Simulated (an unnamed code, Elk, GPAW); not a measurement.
# One calculation of Sb, 3 ways

```xyz
1
Lattice="-1.8713 1.8713 1.8713 1.8713 -1.8713 1.8713 1.8713 1.8713 -1.8713" Properties=species:S:1:pos:R:3 pbc="T T T"
Sb    0.0000    0.0000    0.0000
```

This isn't the form of Sb at room conditions, which is rhombohedral.

Alike in all runs: task equation of state; functional LDA; k mesh 10 × 10 × 10; occupations fermi-dirac, width 0.05 eV; no spin polarisation; no spin-orbit coupling. LDA stands for any of its common fits.

| program and potentials | plane-wave cutoff (eV) | notes | equilibrium volume (Å³/atom) | bulk modulus (GPa) |
| --- | --- | --- | --- | --- |
| Elk, all-electron APW+lo, large basis | - | - | 25.76 | 70.1 |
| GPAW, the program's PAW data sets (release 1.2.1) made for this functional | 600 | - | 25.61 | 70.4 |
| unnamed code, all-electron LAPW, scalar-relativistic | - | - | ? | ? |

Estimate from the other rows what the run with the unnamed code, all-electron LAPW, scalar-relativistic gave.

Equilibrium volume 25.75 Å³/atom; bulk modulus 70.4 GPa. The other rows, which needn't bracket it: equilibrium volume 25.61 to 25.76; bulk modulus 70.1 to 70.4.

Time and hardware: 3 timed runs behind this needed 8.5 to 88 s of wall time each, on 1 to 2 threads of various AMD EPYC, Arm Neoverse and Intel Xeon processors. The hosts were shared, so the times are rough. The unnamed code was a development build.
